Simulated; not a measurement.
**YN (Fm-3m), a vibration from a frozen displacement**

These are results of DFT PBE, scalar-relativistic, plane waves, PAW, not measurements. Settings: plane waves to 420 eV, k-mesh 12×12×12 (Γ-centred), Gaussian smearing 0.03 eV. No spin polarisation. Energies are free energies at this smearing, counted from the undisturbed cell; pressure is positive in compression.

Reference structure (as given, not relaxed at this level; it stands at 2.9 GPa):

```xyz
2
Lattice="0.0000 2.4385 2.4385 2.4385 0.0000 2.4385 2.4385 2.4385 0.0000" Properties=species:S:1:pos:R:3 pbc="T T T"
Y     0.0000    0.0000    0.0000
N     2.4385    2.4385    2.4385
```

Every Y atom is moved by x along the Cartesian unit vector (0.707, -0.707, 0.000); the cell and all other atoms stay fixed. The cell's volume is 29.00 Å³; the moved atoms weigh 88.906 u together and the others 14.007 u. Some rows repeat others by symmetry and weren't run.

| x (Å) | ΔE (meV/cell) | total force on the moved atoms along the move (eV/Å) | pressure (GPa) |
| --- | --- | --- | --- |
| -0.3000 | 133.14 | 1.1461 | 6.8766 |
| -0.2625 | 94.47 | 0.9197 | 5.8528 |
| -0.2250 | 63.88 | 0.7157 | 4.9953 |
| -0.1875 | 40.50 | 0.5349 | 4.2991 |
| -0.1500 | 23.46 | 0.3780 | 3.7579 |
| -0.1125 | 11.84 | 0.2459 | 3.3634 |
| -0.0750 | 4.69 | 0.1396 | 3.1049 |
| -0.0375 | 1.05 | 0.0588 | 2.9681 |
| 0.0000 | 0.00 | 0.0000 | 2.9293 |
| 0.0375 | 1.05 | -0.0588 | 2.9681 |
| 0.0750 | 4.69 | -0.1396 | 3.1049 |
| 0.1125 | 11.84 | -0.2459 | 3.3634 |
| 0.1500 | 23.46 | -0.3780 | 3.7579 |
| 0.1875 | 40.50 | -0.5349 | 4.2991 |
| 0.2250 | 63.88 | -0.7157 | 4.9953 |
| 0.2625 | 94.47 | -0.9197 | 5.8528 |
| 0.3000 | 133.14 | -1.1461 | 6.8766 |

Problem. What frequency belongs to this motion?

Solution. The force constant is k = −dF/dx = 1.569 eV/Å², from the parabola through x = -0.0375, 0 and 0.0375. In every cell the moved atoms swing against the rest, so the mass is μ = m₁m₂/(m₁ + m₂) = 12.101 u, and ν̃ = 521.5 cm⁻¹ × √(|k|/μ) = 188 cm⁻¹, at this cell's pressure of 2.9 GPa. To first order in x, and within 1 %, the force on every atom lies along the move and, within each of the two groups, in proportion to the atom's mass, so this is itself a mode at the zone centre of this cell, taken without macroscopic field (the transverse frequency in a polar insulator).

Problem. How far does the harmonic law reach?

Solution. At x = -0.300 Å, kx²/2 = 70.60 meV against the computed 133.14 meV (+88.6 %): the well stiffens in this direction at large amplitude.

Problem. The pressure changes with x². What does that say about the frequency under compression?

Solution. With E = k(V)x²/2, k ∝ V^(−2γ) and x scaling with the cell as V^(1/3), P − P0 = −∂E/∂V = (2γ − 2/3) ΔE/V. At x = 0.0750 Å, V(P − P0) = 29.00 × 0.17562 / 160.2 eV = 31.79 meV and ΔE = 4.69 meV, so γ = 1/3 + V(P − P0)/(2ΔE) = 3.72. This is the Grüneisen parameter of the motion under uniform scaling of the cell: shrinking the cell evenly by 1 % in volume raises the frequency by about 3.72 %.

Cost: 8 of the runs behind this (PBE single point; inputs of 2 atoms) needed 2.5 to 9 s of wall time each (median 8.7 s), on one thread of Arm Neoverse V1. Launch command: `dft run input.yaml --threads 1 --pin off --max-ram 2560MiB --backend cpu --events-out ev --progress --plain --runs-dir out`. The hosts were shared, and the program was a development build.
